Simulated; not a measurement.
# CaBr2: excitons and shallow donors from band masses and screening

Theory: DFT PBE, scalar-relativistic, plane waves, PAW.

Settings: cutoff 420 eV, Γ-centred mesh 4×4×6 on the computed 6-atom cell, Gaussian smearing of 0.02 eV; no spin polarisation.

Relaxed cell: P4_2/mnm, a = 6.862 Å, b = 6.862 Å, c = 4.401 Å, α = 90.00°, β = 90.00°, γ = 90.00°, 6 atoms in the primitive cell. Whether it is the stable form of this composition wasn't checked.

The calculation gives a Kohn–Sham gap of 4.45 eV, an electron mass of 0.837 mₑ and a hole mass of 1.76 mₑ (harmonic means over x, y, z and over the bands degenerate at each edge), and ε∞ = 3.42 (independent particles, mean of the diagonal). Masses and screening differ among the axes, which the isotropic model averages.

Task: Estimate the binding energy and radius of a Wannier–Mott exciton and of a shallow donor, and say whether the hydrogenic model can hold.

Result: The reduced mass is μ = mₙmₕ/(mₙ + mₕ) = 0.567 mₑ, with mₙ and mₕ the band masses. With E_b = 13.606 eV × μ/ε² and a = 0.529 Å × ε/μ (μ in mₑ) the exciton has E_b = 661 meV and a = 3.2 Å. For a donor μ is the electron mass: 975 meV and 2.2 Å. The radius isn't large against the shortest lattice vector (4.40 Å), so the continuum picture is doubtful and the numbers are only a scale. In a polar crystal the ions screen too, so a state bound more weakly than an optical phonon feels the larger static constant, which lowers the energy and widens the orbit. The other way, the small Kohn–Sham gap and the missing local fields make ε∞ too large and the masses tend to be too light, which underbinds.

Run times: 4 of the runs behind this (inputs of 6 atoms) needed 17 s to 2.8 min of wall time each, on one thread (processor not recorded). Of these: PBE single point, 79 s. The program was a development build.
